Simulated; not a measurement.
Runs of the program on ZnO. The typed cell holds 2 atoms: a = 3.070 Å, b = 3.094 Å, c = 3.027 Å, α = 63.47°, β = 62.23°, γ = 62.29°. The cell comes from a database or a generator and needn't be the stable form of this composition.

| screening (1/Å) | gap on the mesh (eV) | pressure (GPa) | largest force (eV/Å) |
| --- | --- | --- | --- |
| 0.1 | 2.44 | (a) | 0.20 |
| 0.6 | 1.38 | -11.4 | 0.21 |
| 0.2 | (b) | -13.2 | 0.20 |
| 0.3 | 1.89 | -12.8 | 0.20 |
| 0.4 | 1.70 | -12.4 | 0.20 |

Alike in all rows: task single point; level HSE06 form with a typed share of exact exchange; potentials or basis built-in PAW; no spin polarisation; cell all atoms moved at random, sigma 0.1 Å a component, cell strained at random, sigma 0.03; k mesh 5 × 5 × 5; cutoff (eV) 420; smearing fermi-dirac 0.05 eV; the mesh is coarse, so values aren't converged.

Question: Fill in the values left out.

Answer: (a) -13.3; (b) 2.13.

Caveats: all runs use coarse meshes; odd divisions of the mesh miss points on the zone boundary, where band edges often lie, so the gap on the mesh can be too wide; the PAW data sets come from PBE, with cores solved anew for the run's functional, which leaves a small shift of forces and pressure; the thresholds are loose for stress.

A k mesh can miss the band edges.

Timing: 5 timed runs behind this (inputs of 2 atoms) took 21 to 26 s of wall time each (median 24 s), on 2 threads of Arm Neoverse V1. Launch command: `dft run input.yaml --threads 2 --pin off --max-ram 5632MiB --backend cpu --events-out ev --progress --plain --runs-dir out`. The hosts were shared, so the times are rough. The program was a development build.
